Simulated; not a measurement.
# Levels at Γ against strain in NaYS2

```yaml
crystal:
  lattice:
    - [1.98020, 1.14327, 6.62233]
    - [-1.98020, 1.14327, 6.62233]
    - [0.00000, -2.28654, 6.62233]
  atoms:
    - { symbol: Na, position: [0.00000, 0.00000, 0.00000] }
    - { symbol: Y, position: [0.50000, 0.50000, 0.50000] }
    - { symbol: S, position: [0.24260, 0.24260, 0.24260] }
    - { symbol: S, position: [0.75740, 0.75740, 0.75740] }
```

Atom numbers follow the list: Na1, Y2, S3, S4.

The cell comes from COD entry 2019542, which wasn't checked; take it as a given geometry.

Method: DFT, LDA, all-electron LAPW, scalar-relativistic.

Numerical set-up: a Γ-centred 9×9×9 k mesh, Fermi–Dirac smearing of 0.03 eV, basis error target 1 meV/atom, no spin polarisation.

The cell is scaled evenly. Fractional coordinates are held (clamped ions).

Only quantities that a quadratic follows smoothly over the whole series are listed; rougher ones are left out.

| ln(V/Vcell) | direct gap at Γ (eV) | smallest gap on mesh and path (eV) |
| --- | --- | --- |
| -0.0619 | 3.378 | 2.013 |
| -0.0408 | 3.372 | 2.046 |
| -0.0202 | 3.365 | 2.077 |
| -0.0101 | 3.360 | 2.090 |
| 0.0000 | 3.355 | 2.104 |
| 0.0100 | 3.349 | 2.116 |
| 0.0198 | 3.343 | 2.128 |
| 0.0583 | 3.314 | 2.167 |

Task: Fit the series and give the slopes at zero strain.

Result: Least-squares fits y = p0 + p1 x + p2 x² to the rows give direct gap at Γ (eV): p1 = -0.541, p2 = -2.7; smallest gap on mesh and path (eV): p1 = 1.27, p2 = -3.2. So dEg/dln V = -0.5 eV for the direct gap at Γ, which isn't the fundamental gap here: that one has dEg/dln V = 1.3 eV. Semilocal gaps are too small, but their slopes carry over better.

Task: One run, at ln(V/Vcell) = 0.0392, is withheld. Predict its row.

Result: The fits give 3.329, 2.149; the run gave 3.330, 2.149.

Time and hardware: 9 timed runs behind this (inputs of 4 atoms) needed 24 to 32 s of wall time each (median 25 s), on one thread of Intel Xeon 6975P-C (Granite Rapids). Launch command: `dft run input.yaml --threads 1 --pin off --max-ram 4096MiB --backend cpu --events-out ev --progress --plain --runs-dir out`. The hosts were shared, so the times are rough. The program was a development build.
